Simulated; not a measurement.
**CdF2: a single-point run**

Wanted: a converged single-point run for CdF2, and a check of what comes out. The structure is shown as the input types it.

Method: density functional or hybrid calculation with the settings of its input, plane waves (as first typed).

5 further runs of the same task are left out: 1 for a known fault of the program, 4 that didn't finish.

### Step 1. Starting point

Symmetry: Fm-3m, No. 225, cubic system. The conventional cell has a = 5.365 Å, b = 5.365 Å, c = 5.365 Å, α = 90.00°, β = 90.00°, γ = 90.00°. Around Cd (site symmetry m-3m) lie 8 F at 2.32 Å. Around F (site symmetry -43m) lie 4 Cd at 2.32 Å.

Structure file:

```cif
data_structure
_symmetry_space_group_name_H-M 'Fm-3m'
_symmetry_Int_Tables_number 225
_cell_length_a 5.3652
_cell_length_b 5.3652
_cell_length_c 5.3652
_cell_angle_alpha 90.000
_cell_angle_beta 90.000
_cell_angle_gamma 90.000
_cell_volume 154.44
loop_
_atom_site_label
_atom_site_type_symbol
_atom_site_symmetry_multiplicity
_atom_site_Wyckoff_symbol
_atom_site_fract_x
_atom_site_fract_y
_atom_site_fract_z
_atom_site_occupancy
Cd1 Cd 4 a 0.00000 0.00000 0.00000 1
F1 F 8 c 0.25000 0.75000 0.75000 1
```

### Step 2. Running it

input.yaml

```yaml
crystal:
  lattice:
    - [0.0, 2.682580999, 2.682580999]
    - [2.682580999, 0.0, 2.682580999]
    - [2.682580999, 2.682580999, 0.0]
  atoms:
    - { symbol: Cd, position: [0.0, 0.0, 0.0] }
    - { symbol: F, position: [0.25, 0.25, 0.25] }
    - { symbol: F, position: [0.75, 0.75, 0.75] }
kpoints:
  mp_grid: { grid: [6, 6, 6] }
hamiltonian:
  xc: pbesol
scf:
  occupations: { method: fixed }
  n_extra_bands: 4
  max_iter: 97
output:
  forces: true
  stress: true
  eigenvalues: true
basis:
  ecutwfc: 160
```

The run is started by

```console
$ dft run input.yaml --threads 4 --pin off --max-ram 3686MiB --backend cpu --events-out ev --progress --plain --runs-dir out
```

Q: Will this input give a usable result? If not, why, and what should change?

The program finished normally, with warnings (cutoff below recommended, metallic iterate). It gives a pressure of 21 GPa, which is large; a structure far from rest gives such values too, whatever the setting.

In the input, basis.ecutwfc is 160. With so few plane waves the basis is incomplete by a wide margin. The potentials' recommended cutoff is 420 eV.

To check: delete basis.ecutwfc (the default then holds).

Cost: of two timed runs behind this (inputs of 3 atoms), the shorter took 0.59 s of wall time and the longer 0.76 s, on 4 threads (processor not recorded). Among them: PBEsol single point, 0.76 s. The program was a development build.
